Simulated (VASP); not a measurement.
MgB2H8:

```
Mg B H
1.0
    -4.12167    4.12167    5.02767
     4.12167   -4.12167    5.02767
     4.12167    4.12167   -5.02767
Mg B H
2 4 16
Direct
  0.25000 0.75000 0.50000
  0.00000 0.00000 0.00000
  0.61887 0.84946 0.76941
  0.08006 0.84946 0.23059
  0.15054 0.38113 0.23059
  0.15054 0.91994 0.76941
  0.47994 0.72859 0.75134
  0.97725 0.72859 0.24866
  0.27141 0.52006 0.24866
  0.27141 0.02275 0.75134
  0.27217 0.91496 0.35721
  0.55775 0.91496 0.64279
  0.08504 0.72783 0.64279
  0.08504 0.44225 0.35721
  0.71820 0.00218 0.96701
  0.03517 0.75119 0.03299
  0.03517 0.00218 0.28398
  0.71820 0.75119 0.71602
  0.24881 0.28180 0.28398
  0.99782 0.96483 0.71602
  0.24881 0.96483 0.96701
  0.99782 0.28180 0.03299
```

The cell comes from a database or a generator and needn't be the stable form of this composition.

Base run:

| Property | Result |
| --- | --- |
| Program | VASP 6.6.1 |
| Functional | r2SCAN |
| Potentials or basis | VASP PAW PBE potentials, release 64 (Mg, B, H) |
| Cutoff | 520 eV |
| k mesh | 5 × 5 × 5 |
| Occupations | fermi-dirac, width 0.02 eV |
| Spin | no spin polarisation |

Its results: band gap on the k mesh 7.40 eV, direct; pressure -0.9 GPa; largest force 0.158 eV/Å.

Q: The run is repeated on the same cell with these changes: functional from r2SCAN to PBE; further incar settings from LREAL = Auto; ALGO = Normal; EDIFF = 1e-08; NBANDS = 33 to LREAL = Auto; ALGO = Fast; EDIFF = 1e-08; NBANDS = 33. What comes out?

A: Band gap on the k mesh 6.58 eV, direct; pressure -0.3 GPa; largest force 0.082 eV/Å.

Caveats: an odd mesh through Γ misses points on the zone boundary, where band edges often lie; the PAW data sets were made with another functional, which shifts forces and pressure a little (some runs).

Time and hardware: of two timed runs behind this (inputs of 22 atoms), the shorter took 4.8 min of wall time and the longer 11 min, on one MPI rank of Intel Xeon 6975P-C (Granite Rapids). Launch command: `mpirun -np 1 vasp_std > vasp.out`. The hosts were shared, so the times are rough.
